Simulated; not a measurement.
# Ba2CaTeO6 (Fm-3m): equation of state

Aim: energy against volume of Ba2CaTeO6 in PBE, for its equilibrium volume and stiffness.

Everything below comes from runs of the program. Logs are shortened: lines on timing, memory, paths and dates and some standing lists are left out, and cuts for length are marked.

### Step 1. The structure

It takes space group Fm-3m (No. 225, cubic). The conventional cell has a = 8.509 Å, b = 8.509 Å, c = 8.509 Å, α = 90.00°, β = 90.00°, γ = 90.00°. Ba (site symmetry -43m) has 12 O at 3.01 Å as nearest neighbours. Te (site symmetry m-3m) is surrounded by 6 O at 1.96 Å. Ca (site symmetry m-3m) has 6 O at 2.30 Å as nearest neighbours. O (site symmetry 4mm) is surrounded by 1 Te at 1.96 Å.

The cell is a database's computed one.

### Step 2. Single point, PBE, 14.48 Å³/atom (volume scaled by 0.94)

input.yaml reads:

```yaml
crystal:
  lattice:
    - [0.0, 4.1674757128, 4.1674757128]
    - [4.1674757128, 0.0, 4.1674757128]
    - [4.1674757128, 4.1674757128, 0.0]
  atoms:
    - { symbol: Ba, position: [0.25, 0.25, 0.25] }
    - { symbol: Ba, position: [0.75, 0.75, 0.75] }
    - { symbol: Te, position: [0.5, 0.5, 0.5] }
    - { symbol: Ca, position: [0.0, 0.0, 0.0] }
    - { symbol: O, position: [0.270071, 0.729929, 0.270071] }
    - { symbol: O, position: [0.270071, 0.729929, 0.729929] }
    - { symbol: O, position: [0.270071, 0.270071, 0.729929] }
    - { symbol: O, position: [0.729929, 0.729929, 0.270071] }
    - { symbol: O, position: [0.729929, 0.270071, 0.270071] }
    - { symbol: O, position: [0.729929, 0.270071, 0.729929] }
hamiltonian:
  xc: pbe
  pseudopotentials: { kind: paw }
kpoints:
  mp_grid: { grid: [6, 6, 6] }
scf:
  occupations: { method: fermi_dirac, width: 0.05 }
output:
  forces: true
  stress: true
  eigenvalues: true
```

Potentials or basis: built-in PAW.

Command:

```
$ dft run input.yaml --threads 4 --pin off --max-ram 11264MiB --backend cpu --events-out ev --progress --plain --runs-dir out
```

Output:

```text
Warning: RAYON_NUM_THREADS=4 ignored (pool sized by the plan → 4); use --threads N
Engine: dft, aarch64-unknown-linux-gnu
Pseudopotentials: kind: paw
Pseudopotential: Ba, paw, valence charge 10, recommended cutoff 420 eV (normal), Ba.paw
Pseudopotential: Te, paw, valence charge 16, recommended cutoff 420 eV (normal), Te.paw
Pseudopotential: Ca, paw, valence charge 10, recommended cutoff 420 eV (normal), Ca.paw
Pseudopotential: O, paw, valence charge 6, recommended cutoff 420 eV (normal), O.paw
Functional definition: PBE
  parameter kappa = 0.804
  parameter beta = 0.06672455060314922
  exchange = pbe_x(kappa = kappa, mu = beta*pi^2/3)
  correlation = pbe_c(beta = beta)
Crystal: 10 atoms, lattice volume = 144.760 Å³
Basis set: ecut = 420 eV, 2741 PW (Γ), exchange–correlation on 80×80×80 points (8 copies of the dense FFT grid, shifted against one another)
Bands: 51, of which v1, the nominal top of the filled ones, is band 41 counted from 1 (40 counted from 0)
Symmetry: 48 space group operations
Space group: Fm-3m (ITA 225), of the structure as read, at distance tolerance 5.3e-5 Å
k-points: 16 of 216
Non-local potential: Ba, projectors of the file, l = 0: 3, l = 1: 2, l = 2: 2, l = 3: 2
Non-local potential: Te, projectors of the file, l = 0: 2, l = 1: 2, l = 2: 2, l = 3: 2
Non-local potential: Ca, projectors of the file, l = 0: 3, l = 1: 2, l = 2: 2
Non-local potential: O, projectors of the file, l = 0: 2, l = 1: 2, l = 2: 1
PAW form: soft (Blöchl's): semilocal exchange-correlation on the pseudo side does not see the compensation charge
PAW one-centre angular grid: Ba, 194 points (default); XC on 64 Gauss nodes
PAW one-centre angular grid: Te, 590 points (default); XC on 64 Gauss nodes
PAW one-centre angular grid: Ca, 110 points (default); XC on 64 Gauss nodes
PAW one-centre angular grid: O, 110 points (default); XC on 64 Gauss nodes
Initial density: superposition of atomic densities (neutral atoms: chi_scale 0, normalization atom), corrected by the library's trained network
Initial wavefunctions: pseudopotential atomic-orbital guess
Functional: x = pbe(κ = 0.804, μ = 0.2195149727645171), c = pbe(β = 0.06672455060314922)
SCF iter   1: F=—  HF=-24109.099451 eV  |F-HF|=—  |Δ(HF+E_count)|=         —  Δρ=1.24e-3  dr2=1.90e-3  ethr=1.77e-3  ⟨swp⟩=9.4  Hψ=4165  notcnv=0  defer=6
preconditioner: auto → Resta (q_TF=auto, 2.482 Å⁻¹)  ε∞=3.8  [insulator: Δε(μ)=3.766 eV  Ē_g=15.569 eV  σ=0.050 eV  W_gap=1.00  n_scr=26 (ndim 8)  ℏωp=25.8 eV  f_vac=0.000  D(μ)=0.00/eV (n_scr^D=0)  ε∞_Penn≈3.8]
SCF iter   2: F=—  HF=-24109.100718 eV  |F-HF|=—  |Δ(HF+E_count)|=   1.27e-3  Δρ=5.22e-4  dr2=1.43e-4  ethr=2.31e-6  ⟨swp⟩=2.8  Hψ=1719  notcnv=0  defer=17
SCF iter   3: F=—  HF=-24109.101114 eV  |F-HF|=—  |Δ(HF+E_count)|=   3.96e-4  Δρ=2.50e-4  dr2=4.36e-5  ethr=1.75e-7  ⟨swp⟩=2.5  Hψ=1352  notcnv=0  defer=8
automatic band count: iteration 3 solves 50 bands in place of 51: the levels show a gap, and the empty bands left out lie too high to hold charge; the band table lists the bands solved (type scf.n_extra_bands for more)
SCF iter   4: F=—  HF=-24109.101171 eV  |F-HF|=—  |Δ(HF+E_count)|=   5.74e-5  Δρ=2.78e-5  dr2=5.51e-7  ethr=5.32e-8  ⟨swp⟩=2.0  Hψ=1168  notcnv=0  defer=8
iter 5 did not close the SCF: its close was put off for the readings that it lacked (scf_convergence_deferred on its scf_iter line)
SCF iter   5: F=-24109.101172 eV  HF=-24109.101172 eV  |F-HF|=6.42e-8  |Δ(HF+E_count)|=   1.09e-6  Δρ=9.57e-6  dr2=9.97e-8  ethr=6.72e-10  ⟨swp⟩=2.0  Hψ=1390  notcnv=0  defer=8
SCF iter   6: F=-24109.101172 eV  HF=-24109.101172 eV  |F-HF|=1.10e-9  |Δ(HF+E_count)|=   9.99e-9  Δρ=2.29e-6  dr2=5.46e-9  ethr=1.22e-10  ⟨swp⟩=7.4  Hψ=4069  notcnv=0
SCF 1 converged in 6 iterations: F = -24109.101172 eV  dr2 = 5.46e-9
SCF converged after 6 iterations
Free energy (F): -24109.101172 eV
Harris-Foulkes:  -24109.101172 eV  (|F-HF|=1.10e-9)
Internal energy: -24109.101172 eV  (E = F + TS)
E sigma→0 (E₀):  -24109.101172 eV
Fermi energy:    11.467473 eV
--- Per-component energies (eV) ---
  E_band       = -290.616777
  E_kinetic    = 1868.940591
  E_local      = -4622.379990  (includes V_loc(G=0)·N_el)
  E_nonlocal   = 157.555957
  E_hartree    = 2085.047774
  E_xc         = -1049.876687
  E_vxc        = -1124.775966  (∫ρ·V_xc dr)
  E_paw        = -16927.736735  (= ΣΔE_a)
  E_vpaw       = -740.065352  (= ΣTr[D̂ρ^β])
  E_aug_tail   = 0.014685  (compensation charges beyond the density's cutoff)
  E_ewald      = -5620.666767
  E_smearing   = -0.000000  (= −TS)
  E_closure    = 0.000000  (closes the sum)
  Σ components = -24109.101172   (vs F -24109.101172, Δ=0.00e0)
--- Forces (eV/Å), atoms counted from 1 ---
  atom   1  Ba    -0.00000000     0.00000000    -0.00000000
  atom   2  Ba    -0.00000000     0.00000000     0.00000000
  atom   3  Te     0.00000000    -0.00000000    -0.00000000
  atom   4  Ca     0.00000000     0.00000000     0.00000000
  atom   5  O      0.00000000    -0.61124156     0.00000000
  atom   6  O      0.61124156     0.00000000    -0.00000000
  atom   7  O      0.00000000    -0.00000000    -0.61124156
  atom   8  O     -0.00000000    -0.00000000     0.61124156
  atom   9  O     -0.61124156    -0.00000000     0.00000000
  atom  10  O     -0.00000000     0.61124156     0.00000000
  max |Σ_I F_I| component: 2.22e-16 eV/Å
--- Stress (GPa, compression-positive) ---
        7.522397       0.000000      -0.000000
       -0.000000       7.522397      -0.000000
       -0.000000      -0.000000       7.522397
  P = ⅓ Tr σ = 7.5224 GPa (75.224 kbar)
--- Band table (eV; the first three rows and the last of 16) ---
  k-point 0: bands = ["-27.8321", "-27.7337", "-27.7337", "-27.6173", "-27.6173", "-27.6173", "-15.6491", "-15.4932", "-9.5159", "-9.3606", "-9.3606", "-9.3606", "-7.0086", "-7.0086", "-7.0086", "-6.3568", "-6.3568", "-1.2504", "-1.2504", "-1.2504", "-0.7889", "-0.7889", "-0.7889", "0.5907", "5.0589", "5.0589", "5.0589", "7.4377", "7.4377", "7.4377", "7.5782", "7.5782", "8.3791", "8.3791", "8.3791", "8.8152", "8.8152", "8.8152", "9.5038", "9.5038", "9.5038", "13.2739", "14.3605", "14.3605", "15.3903", "15.3903", "15.3903", "15.5745", "15.5745", "15.5745"]
  k-point 1: bands = ["-27.8320", "-27.7337", "-27.7337", "-27.6173", "-27.6173", "-27.6173", "-15.6364", "-15.5011", "-9.7241", "-9.3451", "-9.3451", "-9.1135", "-7.1433", "-7.1433", "-7.1209", "-6.2374", "-6.2374", "-1.1931", "-1.1931", "-1.1141", "-0.7854", "-0.7854", "-0.7732", "0.7635", "4.8623", "4.9685", "4.9685", "7.2421", "7.4059", "7.4059", "7.6823", "7.6823", "8.2210", "8.2210", "8.4288", "8.4684", "8.7729", "8.7729", "9.3845", "9.3845", "9.4400", "13.6108", "14.6587", "14.6587", "15.3685", "15.5773", "15.5773", "15.8752", "15.8752", "15.9813"]
  k-point 2: bands = ["-27.8319", "-27.7337", "-27.7337", "-27.6173", "-27.6173", "-27.6173", "-15.6032", "-15.5246", "-9.9198", "-9.3121", "-9.3121", "-8.7996", "-7.3840", "-7.3443", "-7.3443", "-6.0694", "-6.0694", "-1.0504", "-1.0504", "-0.8375", "-0.8043", "-0.8043", "-0.6985", "1.1028", "4.4547", "4.8018", "4.8018", "6.8862", "7.3276", "7.3276", "7.8272", "7.8904", "7.8904", "7.9506", "7.9506", "8.5528", "8.6418", "8.6418", "9.2090", "9.2090", "9.2890", "14.2473", "15.3010", "15.3010", "15.5558", "15.9497", "15.9497", "16.5135", "16.5530", "16.5530"]
  k-point 15: bands = ["-27.8325", "-27.7337", "-27.7331", "-27.6174", "-27.6173", "-27.6173", "-15.5708", "-15.5444", "-9.8158", "-9.3766", "-9.3594", "-9.0878", "-7.4303", "-7.0390", "-6.9910", "-6.4822", "-6.1542", "-0.9005", "-0.8373", "-0.7684", "-0.7356", "-0.6526", "-0.5927", "1.0823", "4.5741", "4.9350", "5.0378", "6.4080", "6.9140", "7.2611", "7.2891", "7.7222", "7.8153", "7.9812", "8.0861", "8.3339", "8.3663", "8.4136", "8.4803", "8.9016", "9.3109", "13.9844", "16.1598", "16.3335", "16.5956", "16.6490", "16.6906", "16.7391", "16.8312", "17.4507"]
```

It took 3.6 s on 4 threads of Arm Neoverse V1, shared host; peak memory 0.56 GiB.

What came out:

| Item | Value |
| --- | --- |
| Free energy | -24109.1012 eV |
| Pressure | 7.5 GPa |
| Largest force | 0.611 eV/Å |
| Band gap on the k mesh | 3.77 eV, direct |

Caveat: the pressure holds a Pulay correction of +0.5 GPa for the finite cutoff; spin-orbit coupling is left out, which moves the levels of the heavy elements.

### Step 3. Single point, PBE, 14.78 Å³/atom (volume scaled by 0.96)

Edit input.yaml of step 2 so:

```diff
@@ -2,5 +2,5 @@
   lattice:
-    - [0.0, 4.1674757128, 4.1674757128]
-    - [4.1674757128, 0.0, 4.1674757128]
-    - [4.1674757128, 4.1674757128, 0.0]
+    - [0.0, 4.1968251003, 4.1968251003]
+    - [4.1968251003, 0.0, 4.1968251003]
+    - [4.1968251003, 4.1968251003, 0.0]
   atoms:
```

Potentials or basis: built-in PAW.

Command:

```
$ dft run input.yaml --threads 4 --pin off --max-ram 11264MiB --backend cpu --events-out ev --progress --plain --runs-dir out
```

Run time: 2.9 s. Hardware: 4 threads of Arm Neoverse V1, shared host; peak memory 0.56 GiB.

It converged, with:

* Free energy: -24109.2162 eV
* Pressure: 4.5 GPa
* Largest force: 0.405 eV/Å
* Band gap on the k mesh: 3.52 eV, direct

Caveat: the pressure holds a Pulay correction of +0.5 GPa for the finite cutoff; spin-orbit coupling is left out, which moves the levels of the heavy elements.

### Step 4. Single point, PBE, 15.09 Å³/atom (volume scaled by 0.98)

Edit input.yaml of step 3 so:

```diff
@@ -2,5 +2,5 @@
   lattice:
-    - [0.0, 4.1968251003, 4.1968251003]
-    - [4.1968251003, 0.0, 4.1968251003]
-    - [4.1968251003, 4.1968251003, 0.0]
+    - [0.0, 4.2257696363, 4.2257696363]
+    - [4.2257696363, 0.0, 4.2257696363]
+    - [4.2257696363, 4.2257696363, 0.0]
   atoms:
```

Command:

```
$ dft run input.yaml --threads 4 --pin off --max-ram 11264MiB --backend cpu --events-out ev --progress --plain --runs-dir out
```

It took 3.4 s on 4 threads of Arm Neoverse V1, shared host; peak memory 0.57 GiB.

It converged, with:

```
Free energy            : -24109.2757 eV
Pressure               : 1.8 GPa
Largest force          : 0.217 eV/Å
Band gap on the k mesh : 3.28 eV, direct
```

Caveat: the pressure holds a Pulay correction of +0.5 GPa for the finite cutoff; spin-orbit coupling is left out, which moves the levels of the heavy elements.

### Step 5. Single point, PBE, 15.40 Å³/atom

Edit input.yaml of step 4 so:

```diff
@@ -2,5 +2,5 @@
   lattice:
-    - [0.0, 4.2257696363, 4.2257696363]
-    - [4.2257696363, 0.0, 4.2257696363]
-    - [4.2257696363, 4.2257696363, 0.0]
+    - [0.0, 4.254323, 4.254323]
+    - [4.254323, 0.0, 4.254323]
+    - [4.254323, 4.254323, 0.0]
   atoms:
```

Command:

```
$ dft run input.yaml --threads 4 --pin off --max-ram 11264MiB --backend cpu --events-out ev --progress --plain --runs-dir out
```

Wall time 3 s (4 threads of Arm Neoverse V1, shared host); peak memory 0.6 GiB.

The run converged. Its results:

```
Free energy            : -24109.2859 eV
Pressure               : -0.7 GPa
Largest force          : 0.046 eV/Å
Band gap on the k mesh : 3.05 eV, direct
```

Caveat: the pressure holds a Pulay correction of +0.5 GPa for the finite cutoff; spin-orbit coupling is left out, which moves the levels of the heavy elements.

### Step 6. Single point, PBE, 15.71 Å³/atom (volume scaled by 1.02)

Edit input.yaml of step 5 so:

```diff
@@ -2,5 +2,5 @@
   lattice:
-    - [0.0, 4.254323, 4.254323]
-    - [4.254323, 0.0, 4.254323]
-    - [4.254323, 4.254323, 0.0]
+    - [0.0, 4.2824981456, 4.2824981456]
+    - [4.2824981456, 0.0, 4.2824981456]
+    - [4.2824981456, 4.2824981456, 0.0]
   atoms:
```

Potentials or basis: built-in PAW.

Command:

```
$ dft run input.yaml --threads 4 --pin off --max-ram 11264MiB --backend cpu --events-out ev --progress --plain --runs-dir out
```

Run time: 3 s. Hardware: 4 threads of Arm Neoverse V1, shared host; peak memory 0.6 GiB.

The run converged. Its results:

```yaml
Free_energy: -24109.2516 eV
Pressure: -2.8 GPa
Largest_force: 0.110 eV/Å
Band_gap_on_the_k_mesh: 2.84 eV, direct
```

Caveat: the pressure holds a Pulay correction of +0.5 GPa for the finite cutoff; spin-orbit coupling is left out, which moves the levels of the heavy elements.

### Step 7. Single point, PBE, 16.02 Å³/atom (volume scaled by 1.04)

Edit input.yaml of step 6 so:

```diff
@@ -2,5 +2,5 @@
   lattice:
-    - [0.0, 4.2824981456, 4.2824981456]
-    - [4.2824981456, 0.0, 4.2824981456]
-    - [4.2824981456, 4.2824981456, 0.0]
+    - [0.0, 4.3103073543, 4.3103073543]
+    - [4.3103073543, 0.0, 4.3103073543]
+    - [4.3103073543, 4.3103073543, 0.0]
   atoms:
```

Command:

```
$ dft run input.yaml --threads 4 --pin off --max-ram 11264MiB --backend cpu --events-out ev --progress --plain --runs-dir out
```

Run time: 2.8 s. Hardware: 4 threads of Arm Neoverse V1, shared host; peak memory 0.6 GiB.

The run converged. Its results:

```yaml
Free_energy: -24109.1784 eV
Pressure: -4.8 GPa
Largest_force: 0.253 eV/Å
Band_gap_on_the_k_mesh: 2.64 eV, direct
```

Caveat: the pressure holds a Pulay correction of +0.4 GPa for the finite cutoff; spin-orbit coupling is left out, which moves the levels of the heavy elements.

### Step 8. Single point, PBE, 16.32 Å³/atom (volume scaled by 1.06)

Edit input.yaml of step 7 so:

```diff
@@ -2,5 +2,5 @@
   lattice:
-    - [0.0, 4.3103073543, 4.3103073543]
-    - [4.3103073543, 0.0, 4.3103073543]
-    - [4.3103073543, 4.3103073543, 0.0]
+    - [0.0, 4.3377622815, 4.3377622815]
+    - [4.3377622815, 0.0, 4.3377622815]
+    - [4.3377622815, 4.3377622815, 0.0]
   atoms:
@@ -27 +27,5 @@
   eigenvalues: true
+  write_density: true
+  write_potential: true
+  elf: true
+  volumetric_format: npy
```

Potentials or basis: built-in PAW.

Command:

```
$ dft run input.yaml --threads 4 --pin off --max-ram 11264MiB --backend cpu --events-out ev --progress --plain --runs-dir out
```

Output:

```text
Warning: RAYON_NUM_THREADS=4 ignored (pool sized by the plan → 4); use --threads N
[... 10 set-up lines as earlier in the session ...]
[... 59 lines left out ...]
  atom  10  O     -0.00000000    -0.38248169    -0.00000000
  max |Σ_I F_I| component: 1.12e-16 eV/Å
--- Stress (GPa, compression-positive) ---
       -6.473897       0.000000      -0.000000
        0.000000      -6.473897       0.000000
        0.000000      -0.000000      -6.473897
  P = ⅓ Tr σ = -6.4739 GPa (-64.739 kbar)
--- Band table (eV; the first three rows and the last of 16) ---
  k-point 0: bands = ["-30.0090", "-29.4557", "-29.4557", "-29.4017", "-29.4017", "-29.4017", "-17.5479", "-17.4673", "-11.2570", "-11.2570", "-11.2570", "-10.2777", "-8.2841", "-8.2841", "-8.2841", "-7.6967", "-7.6967", "-2.9542", "-2.9542", "-2.9542", "-2.6563", "-2.6563", "-2.6563", "-1.0562", "3.6770", "3.6770", "3.6770", "6.0250", "6.0250", "6.0250", "6.1775", "6.1775", "7.0924", "7.0924", "7.0924", "7.3597", "7.3597", "7.3597", "8.0264", "8.0264", "8.0264", "10.4739", "12.6858", "12.6858", "13.3220", "13.3220", "13.3220", "13.7672", "13.7672", "13.7672", "14.1569"]
  k-point 1: bands = ["-30.0090", "-29.4557", "-29.4557", "-29.4017", "-29.4017", "-29.4017", "-17.5417", "-17.4717", "-11.2866", "-11.2531", "-11.2531", "-10.2226", "-8.3592", "-8.3449", "-8.3449", "-7.6423", "-7.6423", "-2.9177", "-2.9177", "-2.8696", "-2.6559", "-2.6559", "-2.6397", "-0.9480", "3.5285", "3.6318", "3.6318", "5.8953", "6.0219", "6.0219", "6.2435", "6.2435", "6.9521", "6.9521", "7.0453", "7.1345", "7.3266", "7.3266", "7.9174", "7.9174", "7.9740", "10.7936", "12.9407", "12.9407", "13.3405", "13.5350", "13.5350", "13.9673", "13.9673", "14.0371", "14.4405"]
  k-point 2: bands = ["-30.0090", "-29.4557", "-29.4557", "-29.4017", "-29.4017", "-29.4017", "-17.5251", "-17.4845", "-11.3425", "-11.2452", "-11.2452", "-10.1030", "-8.5207", "-8.4446", "-8.4446", "-7.5556", "-7.5556", "-2.8278", "-2.8278", "-2.6977", "-2.6716", "-2.6716", "-2.5951", "-0.7296", "3.2281", "3.5468", "3.5468", "5.6697", "6.0198", "6.0198", "6.3839", "6.3839", "6.4904", "6.6872", "6.6872", "7.2274", "7.2274", "7.2403", "7.7477", "7.7477", "7.8486", "11.3768", "13.4473", "13.4947", "13.4947", "13.9211", "13.9211", "14.3774", "14.4995", "14.4995", "15.1378"]
  k-point 15: bands = ["-30.0090", "-29.4557", "-29.4557", "-29.4017", "-29.4017", "-29.4017", "-17.5093", "-17.4956", "-11.2895", "-11.2616", "-11.2569", "-10.2496", "-8.5214", "-8.3183", "-8.2847", "-7.7993", "-7.5974", "-2.7343", "-2.7018", "-2.6616", "-2.6293", "-2.5747", "-2.5405", "-0.7206", "3.3705", "3.6394", "3.7214", "5.3029", "5.7440", "5.8303", "6.1032", "6.2749", "6.5813", "6.6665", "6.8161", "6.9457", "6.9847", "6.9987", "7.1380", "7.4871", "7.8523", "11.2377", "14.2128", "14.3657", "14.5247", "14.5689", "14.6066", "14.6522", "14.7372", "15.1041", "15.5019"]
```

v_z.tsv:

```text
# z_ang	v_es[eV]	v_tot[eV]
# format = dft-planar-average/11
# xc	pbe
# density_cutoff_ev	1680
# datasets	Ba=:simpson_from_first_knot:soft	Te=:simpson_from_first_knot:soft	Ca=:simpson_from_first_knot:soft	O=:simpson_from_first_knot:soft
# lattice	0.000000000	4.337762281	4.337762281
# lattice	4.337762281	0.000000000	4.337762281
# lattice	4.337762281	4.337762281	0.000000000
# sites	10
# site	56	2.168881141	2.168881141	2.168881141
# site	56	6.506643422	6.506643422	6.506643422
# site	52	4.337762281	4.337762281	4.337762281
# site	20	0.000000000	0.000000000	0.000000000
# site	8	4.337762281	2.343007594	4.337762281
# site	8	6.332516969	4.337762281	4.337762281
# site	8	4.337762281	4.337762281	2.343007594
# site	8	4.337762281	4.337762281	6.332516969
# site	8	2.343007594	4.337762281	4.337762281
# site	8	4.337762281	6.332516969	4.337762281
0.000000	6.684954e0	-1.054751e0
0.136323	6.706810e0	-1.111198e0
0.272645	6.752176e0	-1.282475e0
0.408968	6.804225e0	-1.549319e0
0.545291	6.825794e0	-1.918870e0
0.681614	6.817651e0	-2.378983e0
[... 37 lines left out ...]
5.861877	6.752176e0	-1.282475e0
5.998200	6.706810e0	-1.111198e0
```

Run time: 3.8 s. Hardware: 4 threads of Arm Neoverse V1, shared host; peak memory 0.61 GiB.

Results:

```yaml
Free_energy: -24109.0706 eV
Pressure: -6.5 GPa
Largest_force: 0.382 eV/Å
Band_gap_on_the_k_mesh: 2.45 eV, direct
```

Caveat: the pressure holds a Pulay correction of +0.4 GPa for the finite cutoff; spin-orbit coupling is left out, which moves the levels of the heavy elements.

### Step 9. Equation of state, PBE

Potentials or basis: built-in PAW.

No new run: the results of the series are fitted here.

Results:

* Equilibrium volume: 15.31 Å³/atom
* Bulk modulus at fixed shape and positions: 118 GPa
* Pressure derivative of the bulk modulus: 4.8

Energy against volume, from the lowest point:
```tsv
volume (Å³/atom)	energy (meV/atom)
14.476	18.47
14.784	6.97
15.092	1.02
15.400	0.00
15.708	3.43
16.016	10.75
16.324	21.53
```

Caveat: the cell was scaled at fixed shape and fractional positions, which overstates the stiffness of a crystal with free parameters, most of all of layers and chains. Spin-orbit coupling is left out, which matters for the levels of Ba, Te.
